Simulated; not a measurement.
Zr5Sn3 — Sn-119 Mössbauer parameters

Cell: a Materials Project structure (computed, not necessarily an observed phase), atoms as given.

```cif
data_Zr5Sn3
_symmetry_space_group_name_H-M 'P6_3/mcm'
_symmetry_Int_Tables_number 193
_cell_length_a 8.5236
_cell_length_b 8.5236
_cell_length_c 5.7977
_cell_angle_alpha 90.000
_cell_angle_beta 90.000
_cell_angle_gamma 120.000
loop_
_atom_site_label
_atom_site_type_symbol
_atom_site_symmetry_multiplicity
_atom_site_Wyckoff_symbol
_atom_site_fract_x
_atom_site_fract_y
_atom_site_fract_z
Zr1 Zr 4 d 0.3333 0.6667 0.0000
Zr5 Zr 6 g 0.2493 0.0000 0.2500
Sn Sn 6 g 0.6092 0.0000 0.2500
```

One atom of each set is listed.

Computed with an electronic-structure code: DFT, r2SCAN, plane waves and PAW, scalar-relativistic, 500 eV cutoff, Γ-centred 5×5×6 k-points, Fermi–Dirac smearing 0.05 eV.

Isomer shifts (against SnO₂) follow from the electron density at the nucleus, δ = α(ρ − ρ₀), with α = 0.093 mm s⁻¹ a₀³ and ρ₀ = 183072.84 a₀⁻³ from a line fitted to 8 measured compounds at this level of theory (rms miss 0.14 mm/s). ΔE_Q = ½eQV_zz(1 + η²/3)^½ with Q = -0.132 b for the 23.9 keV state.

Question: Where do the absorption lines lie?

Answer: Sn (6 atoms a cell): δ = 1.64, |ΔE_Q| = 0.98 mm/s, a doublet at 1.16 and 2.13 mm/s.

The run finds no gap above 0.1 eV (a metal, or nearly one), so the gradients can move by 10 % or more with the k-mesh. Without spin–orbit coupling (the program notes it for Sn and Zr) the gradients can shift by some per cent, and by up to a factor of two, as the program warns. With these PAW files V_zz is typically within 2 to 3 % of all-electron values, but misses above 10 % occur on Sn.

Run time: the run behind this (16 atoms in its input) took 5.1 min of wall time on one thread of Intel Xeon at 2.5 GHz (Skylake/Cascade Lake), with a peak memory of 1.8 GiB. Command: `dft run input.yaml --threads 1 --pin off --max-ram 3072MiB --backend cpu --events-out ev --progress --plain --runs-dir out`. The host was shared with other jobs. The program was a development build.
